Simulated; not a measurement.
VS: how the SCF end depends on the start

System: VS, a measured crystal structure (space group P6_3/mmc); the cell holds 4 atoms. Source: COD entry 9008922; the sample's temperature and pressure aren't taken into account, and it need not be the stable phase.

```
CELL_PARAMETERS angstrom
3.36000 0.00000 0.00000
-1.68000 2.90985 0.00000
0.00000 0.00000 5.81300
ATOMIC_POSITIONS crystal
V 0.00000 0.00000 0.00000
V 0.00000 0.00000 0.50000
S 0.33333 0.66667 0.25000
S 0.66667 0.33333 0.75000
```

Numbers behind element symbols give the atom's place in this list.

Method: DFT, PBE, PAW, plane waves, scalar-relativistic.

- Plane-wave cutoff: 420 eV
- k-point mesh: 7×7×4 (Γ-centred)
- Occupations: Fermi–Dirac smearing, 0.1 eV
- Valence electrons: 38

The run was started with:
```sh
dft run input.yaml --threads 2 --pin off --max-ram 5120MiB --backend cpu --events-out ev --progress --plain --runs-dir out
```

Machine: 2 threads of Arm Neoverse V1, on a shared host.

A plain SCF has the search for lower states switched off and ends at the first converged state.

State 1 (lowest found): non-magnetic, no gap on the k-mesh; pressure -5.7 GPa. Reached from:
- parallel moments scaled by 1.5, plain SCF [V1 3.00, V2 3.00 μB]: 16 iterations, 3.7 s
- opposed moments +-, plain SCF [V1 2.00, V2 -2.00 μB]: 28 iterations, 7.2 s
- parallel moments, plain SCF [V1 2.00, V2 2.00 μB]: 24 iterations, 5 s
- spin on, no moments given (the program may seed its own), plain SCF: 18 iterations, 3.6 s
- no spin polarisation: 6 iterations, 1.5 s

5 runs converged, to 1 different state. Spin polarisation gains nothing here: every starting moment dies out. The search isn't exhaustive: larger magnetic cells and non-collinear orders weren't tried.
